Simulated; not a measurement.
**YZn: relaxation of cell and atoms with PBE**

Crystal: YZn.

```xyz
2
Lattice="3.5600 0.0000 0.0000 0.0000 3.5600 0.0000 0.0000 0.0000 3.5600" Properties=species:S:1:pos:R:3 pbc="T T T"
Y     0.0000    0.0000    0.0000
Zn    1.7800    1.7800    1.7800
```

```json
{"Program": "unnamed code", "Task": "relaxation of cell and atoms", "Functional": "PBE", "Potentials or basis": "built-in PAW", "Cutoff": "420 eV (not typed: the program's choice for these potentials)", "k mesh": "8 × 8 × 8", "Occupations": "fermi-dirac, width 0.05 eV", "Spin": "no spin polarisation"}
```

```
Relaxed volume                         : 22.95 Å³/atom
Relaxed cell                           : a = 3.580 Å, b = 3.580 Å, c = 3.580 Å, α = 90.00°, β = 90.00°, γ = 90.00°
Space group after relaxing (to 0.05 Å) : Pm-3m (No. 221)
Energy gained by relaxing              : 1.2 meV/atom
Ionic steps                            : 4
Pressure after relaxing                : 0.0 GPa
Band gap on the k mesh                 : none (metal or under the smearing width)
```

Step by step:
| step | energy change (eV) | largest force (eV/Å) | volume (Å³) |
| --- | --- | --- | --- |
| 1 | 0.0000 | 0.0000 | 45.12 |
| 2 | -0.0019 | 0.0000 | 46.19 |
| 3 | -0.0024 | 0.0000 | 45.89 |
| 4 | -0.0025 | 0.0000 | 45.89 |

Final structure:
```xyz
2
Lattice="3.5803 0.0000 0.0000 0.0000 3.5803 0.0000 0.0000 0.0000 3.5803" Properties=species:S:1:pos:R:3 pbc="T T T"
Y     0.0000    0.0000    0.0000
Zn    1.7901    1.7901    1.7901
```

Levels at points of the mesh, in eV from the Fermi level:
```csv
k point,band 10,band 11,band 12,band 13,band 14,band 15
"(0.00, 0.00, 0.00)",-6.84,-0.04,-0.04,4.20,4.20,4.20
"(0.00, 0.00, -0.50)",-4.08,-3.35,0.40,1.40,1.40,4.32
"(0.00, -0.50, -0.50)",-3.93,-0.20,-0.20,0.16,2.76,2.76
"(-0.50, -0.50, -0.50)",-1.86,-1.86,-1.86,-0.50,5.11,5.11
```

Wall time 3.4 s on 2 threads of Arm Neoverse V1, with other jobs on the host, peak memory 0.33 GiB.

Caveat: the plane-wave basis is chosen anew once the cell has moved, so the energies of steps on either side of that aren't comparable. Zero-point motion and thermal expansion aren't in these numbers.
